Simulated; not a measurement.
## Calculated 101Ru NMR of the central transition for RuC3Br2O3

Cell: a Materials Project structure (computed, not necessarily an observed phase), taken as it stands.

```cif
data_RuC3Br2O3
_symmetry_space_group_name_H-M 'C2/m'
_symmetry_Int_Tables_number 12
_cell_length_a 10.8759
_cell_length_b 7.5039
_cell_length_c 9.5667
_cell_angle_alpha 90.000
_cell_angle_beta 106.358
_cell_angle_gamma 90.000
loop_
_atom_site_label
_atom_site_type_symbol
_atom_site_symmetry_multiplicity
_atom_site_Wyckoff_symbol
_atom_site_fract_x
_atom_site_fract_y
_atom_site_fract_z
Ru Ru 4 i 0.9366 0.0000 0.7887
C3 C 8 j 0.5937 0.3152 0.3522
C6 C 4 i 0.2378 0.0000 0.2024
Br9 Br 4 i 0.1710 0.0000 0.7745
Br10 Br 4 g 0.5000 0.2627 0.0000
O13 O 4 i 0.3444 0.0000 0.2055
O15 O 8 j 0.3907 0.8005 0.5654
```

One atom of each set is listed; the run and its k-mesh use a cell of 18 atoms with edges of 6.61, 6.61, 9.57 Å.

All values are calculated (DFT, r2SCAN, plane waves and PAW, scalar-relativistic, 500 eV cutoff, Γ-centred 5×5×4 k-points, Fermi–Dirac smearing 0.05 eV), not measured.

101Ru has I = 5/2 and Q = 457.0 mb (Pyykkö 2018); at 35.2 T its Larmor frequency is ν₀ = 77.3 MHz (from the bare nuclear moment; shielding lowers the observed one by a per cent or two). Only the quadrupole interaction is simulated: positions count from each site's isotropic chemical shift, and shift anisotropy, dipolar and J coupling are left out.

Simulated pattern of one Ru site (static powder, Gaussian broadening 100 kHz):

(offset (kHz), height): (-1200.0, 1), (-1138.5, 12), (-1077.0, 47), (-1015.5, 80), (-954.1, 100), (-892.6, 94), (-831.1, 73), (-769.6, 61), (-708.2, 55), (-646.7, 50), (-585.2, 47), (-523.7, 45), (-462.2, 43), (-400.8, 42), (-339.3, 41), (-277.8, 41), (-216.3, 40), (-154.9, 40), (-93.4, 40), (-31.9, 38), (29.6, 34), (91.0, 32), (152.5, 34), (214.0, 36), (275.5, 39), (336.9, 43), (398.4, 51), (459.9, 67), (521.4, 87), (582.8, 62), (644.3, 15), (705.8, 1)

Problem. Which |C_Q| and η does the pattern imply?

Solution. The pattern spans 1696 kHz before broadening and its centre of gravity is at -304 kHz, which fixes P_Q; the places of the horns and steps fix η. That gives P_Q = 62.6 MHz, |C_Q| = 62.5 MHz and η = 0.08. The sign of C_Q can't be read from the pattern.

The largest force is 1.9 eV/Å, so the atoms aren't at the calculated equilibrium and relaxing them would move these values. Without spin–orbit coupling (the program notes it for Ru) the gradients can shift by some per cent, and by up to a factor of two, as the program warns. With these PAW files V_zz is typically within 2 to 3 % of all-electron values, but misses above 10 % occur on Ru.

The run took 3 min of wall time (3 min of CPU time) and 1.8 GiB at its peak, on 1 thread of Arm Neoverse V2 (aarch64; 8 cores open to the job, memory cap 2.5 GiB, no GPU), a shared host with a load of 0.7 a core.
